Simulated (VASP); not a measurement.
# MgSe (I4/mmm) in VASP: notebook, part 2 of 2

VASP 6.6.1. Earlier steps stand in the parts before.

### Step 3. Single point, PBEsol (strain +0.000 along x and y, +0.050 along z, atoms carried along)

Contents of INCAR:

```
SYSTEM = MgSe
PREC = Accurate ; ENCUT = 520
EDIFF = 1E-7 ; ISMEAR = 0
SIGMA = 0.05 ; LREAL = .False.
LASPH = .True. ; NELM = 80
ALGO = Normal ; ISIF = 2
LWAVE = .False. ; LCHARG = .False.
GGA = PS ; NBANDS = 11
```

Contents of KPOINTS:

```
Automatic mesh
0
Gamma
  8 8 8
  0 0 0
```

Contents of POSCAR:

```
MgSe
1.0
    0.0000000000      2.7255000000      2.8617750000
    2.7255000000      0.0000000000      2.8617750000
    2.7255000000      2.7255000000      0.0000000000
Mg Se
1 1
Direct
    0.0000000000      0.0000000000      0.0000000000
    0.5000000000      0.5000000000      0.5000000000
```

Potentials or basis: VASP PAW PBE potentials, release 64 (Mg, Se).

Run with:

```bash
$ cat potpaw_PBE.64/Mg/POTCAR potpaw_PBE.64/Se/POTCAR > POTCAR
$ mpirun -np 1 vasp_std > vasp.out
```

Run time: 21 s. Hardware: 1 thread of Intel Xeon Platinum 8488C (Sapphire Rapids), shared host; peak memory 0.18 GiB.

The run converged. Its results:

* Free energy: -8.0718 eV
* Pressure: -2.7 GPa
* Band gap on the k mesh: 1.49 eV, indirect (least direct gap 2.05 eV)

Stress tensor (GPa, compression positive):
```
-1.63  0.00  0.00
 0.00 -1.63  0.00
 0.00  0.00 -4.83
```

Levels at points of the mesh, in eV from the valence-band top:
```
           k point  band 2  band 3  band 4  band 5  band 6  band 7
(0.00, 0.00, 0.00)   -0.22   -0.22    0.00    2.05    6.92    7.37
(0.50, 0.00, 0.00)   -4.88   -0.76   -0.61    3.48    5.66    6.08
(0.50, 0.50, 0.00)   -4.21   -1.70   -1.70    1.71    3.95   10.70
(0.50, 0.00, 0.50)   -4.19   -2.11   -1.68    1.49    3.79   10.78
```

Caveat: the PAW data sets were made with another functional, which shifts forces and pressure a little.

### Step 4. Single point, PBEsol (strain -0.050 along x and y, -0.050 along z, atoms carried along)

Contents of INCAR:

```
ALGO = Fast
EDIFF = 1E-6
ENCUT = 520
GGA = PS
ISIF = 2
ISMEAR = 0
LASPH = T
LCHARG = T
LELF = T
LREAL = F
LVHAR = T
LWAVE = F
NBANDS = 11
NELM = 80
PREC = Accurate
SIGMA = 0.05
```

Contents of KPOINTS:

```
k-points
0
Gamma
  8 8 8
```

Contents of POSCAR:

```
MgSe
1.0
    0.0000000000      2.5892250000      2.5892250000
    2.5892250000      0.0000000000      2.5892250000
    2.5892250000      2.5892250000      0.0000000000
Mg Se
1 1
Direct
    0.0000000000      0.0000000000      0.0000000000
    0.5000000000      0.5000000000      0.5000000000
```

Run with:

```bash
$ cat potpaw_PBE.64/Mg/POTCAR potpaw_PBE.64/Se/POTCAR > POTCAR
$ mpirun -np 1 vasp_std > vasp.out
```

Wall time 14 s (1 thread of Intel Xeon Platinum 8488C (Sapphire Rapids), shared host); peak memory 0.15 GiB.

It converged, with:

- Free energy: -7.8920 eV
- Pressure: 13.7 GPa
- Band gap on the k mesh: 2.00 eV, indirect (least direct gap 3.65 eV)

Levels at points of the mesh, in eV from the valence-band top:
```
           k point  band 1  band 2  band 3  band 4  band 5  band 6  band 7  band 8  band 9
(0.00, 0.00, 0.00)  -13.94    0.00    0.00    0.00    3.65    7.23    7.23    7.23   10.19
(0.50, 0.00, 0.00)  -12.40   -5.92   -0.80   -0.80    3.88    6.20    6.20    9.62   12.64
(0.50, 0.50, 0.00)  -11.94   -5.23   -2.22   -2.22    2.00    3.32   13.21   13.23   13.61
```

Caveat: the PAW data sets were made with another functional, which shifts forces and pressure a little. A k mesh can miss the band edges.

### Step 5. Single point, PBEsol (strain -0.050 along x and y, -0.025 along z, atoms carried along)

Contents of INCAR:

```
PREC     = Accurate       # precision mode
ENCUT    = 520            # plane-wave cutoff, eV
EDIFF    = 1E-7           # SCF threshold, eV
ISMEAR   = 0              # smearing method
SIGMA    = 0.05           # smearing width, eV
LREAL    = False          # projectors in reciprocal space
LASPH    = True           # aspherical terms in the spheres
NELM     = 60             # most SCF steps
ALGO     = Fast           # electronic algorithm
ISIF     = 2              # what is computed and relaxed
LWAVE    = False          # write WAVECAR
LCHARG   = False          # write CHGCAR
GGA      = PS             # functional
NBANDS   = 11             # bands
```

Contents of KPOINTS:

```
Automatic mesh
0
Gamma
  8 8 8
```

Contents of POSCAR:

```
MgSe
1.0
    0.0000000000      2.5892250000      2.6573625000
    2.5892250000      0.0000000000      2.6573625000
    2.5892250000      2.5892250000      0.0000000000
Mg Se
1 1
Direct
    0.0000000000      0.0000000000      0.0000000000
    0.5000000000      0.5000000000      0.5000000000
```

Potentials or basis: VASP PAW PBE potentials, release 64 (Mg, Se).

Run with:

```bash
$ cat potpaw_PBE.64/Mg/POTCAR potpaw_PBE.64/Se/POTCAR > POTCAR
$ mpirun -np 1 vasp_std > vasp.out
```

OUTCAR:

```text
PREC = Accurate
   ENCUT = 520
   EDIFF = 1E-7
   ISMEAR = 0
   LREAL = False
   LASPH = True
   NELM = 60
   ISIF = 2
   GGA = PS

 ion  position               nearest neighbor table
   1  0.000  0.000  0.000-   2 2.59   2 2.59   2 2.59   2 2.59   2 2.66   2 2.66
   2  0.500  0.500  0.500-   1 2.59   1 2.59   1 2.59   1 2.59   1 2.66   1 2.66

  LATTYP: Found a body centered tetragonal cell.
 ALAT       =     3.6617171110
 C/A-ratio  =     1.4514297088

  Lattice vectors:
[... 524 lines left out ...]
 [... further k-points ...]

------------------------ aborting loop because EDIFF is reached ----------------------------------------

  FORCE on cell =-STRESS in cart. coord.  units (eV):
  Direction    XX          YY          ZZ          XY          YZ          ZX
  --------------------------------------------------------------------------------------
  -------------------------------------------------------------------------------------
  Total        2.7365988      2.7365988      1.7755172      0.0000000      0.0000000      0.0000000
  in kB      123.0555858    123.0555858     79.8389980      0.0000000      0.0000000      0.0000000
  external PRESSURE =     108.6500565 kB  Pullay stress =       0.0000000 kB

 VOLUME and BASIS-vectors are now :
 -----------------------------------------------------------------------------
  energy-cutoff  :      520.00
  volume of cell :       35.63
      direct lattice vectors                 reciprocal lattice vectors
     0.000000000  2.589225000  2.657362500    -0.193107976  0.193107976  0.188156490
     2.589225000  0.000000000  2.657362500     0.193107976 -0.193107976  0.188156490
     2.589225000  2.589225000  0.000000000     0.193107976  0.193107976 -0.188156490

 POSITION                                       TOTAL-FORCE (eV/Angst)
 -----------------------------------------------------------------------------------
      0.00000      0.00000      0.00000         0.000000     -0.000000      0.000000
      2.58922      2.58922      2.65736        -0.000000      0.000000      0.000000
 -----------------------------------------------------------------------------------
    total drift:                                0.000000      0.000000      0.000000

  FREE ENERGIE OF THE ION-ELECTRON SYSTEM (eV)
  ---------------------------------------------------
  free  energy   TOTEN  =        -7.9530444150 eV

  energy  without entropy=       -7.9530444150  energy(sigma->0) =       -7.95304441
```

stdout:

```text
POSCAR found type information on POSCAR MgSe
 POSCAR found :  2 types and       2 ions
 scaLAPACK will be used
 -----------------------------------------------------------------------------
|                                                                             |
|                                                                             |
|     You enforced a specific xc type in the INCAR file but a different       |
|     I HOPE YOU KNOW WHAT YOU ARE DOING!                                     |
|                                                                             |
 -----------------------------------------------------------------------------

 LDA part: xc-table for (Slater+PW92), standard interpolation
 POSCAR, INCAR and KPOINTS ok, starting setup
 FFT: planning ... GRIDC
 FFT: planning ... GRID_SOFT
 FFT: planning ... GRID
 WAVECAR not read
 entering main loop
```

Wall time 18 s (1 thread of Intel Xeon Platinum 8488C (Sapphire Rapids), shared host); peak memory 0.17 GiB.

Results:

| Item | Value |
| --- | --- |
| Free energy | -7.9530 eV |
| Pressure | 10.9 GPa |
| Band gap on the k mesh | 1.83 eV, indirect (least direct gap 3.35 eV) |

Stress tensor (GPa, compression positive):
```
12.31  0.00  0.00
 0.00 12.31  0.00
 0.00  0.00  7.98
```

Caveat: the PAW data sets were made with another functional, which shifts forces and pressure a little. A k mesh can miss the band edges.

### Step 6. The runs side by side

| cell | gap on the mesh (eV) | pressure (GPa) |
| --- | --- | --- |
| strain +0.025 along x and y, +0.050 along z, atoms carried along | 1.50 | -5.2 |
| strain +0.000 along x and y, +0.050 along z, atoms carried along | 1.49 | -2.7 |
| strain -0.050 along x and y, -0.050 along z, atoms carried along | 2.00 | 13.7 |
| strain -0.050 along x and y, -0.025 along z, atoms carried along | 1.83 | 10.9 |

Alike in all rows: task single point; level PBEsol; potentials or basis VASP PAW PBE potentials, release 64 (Mg, Se); no spin polarisation; k mesh 8 × 8 × 8; cutoff (eV) 520; smearing gaussian 0.05 eV.

Caveats: the PAW data sets were made with another functional, which shifts forces and pressure a little.

Absolute energies hang on the potentials; compare differences alone.
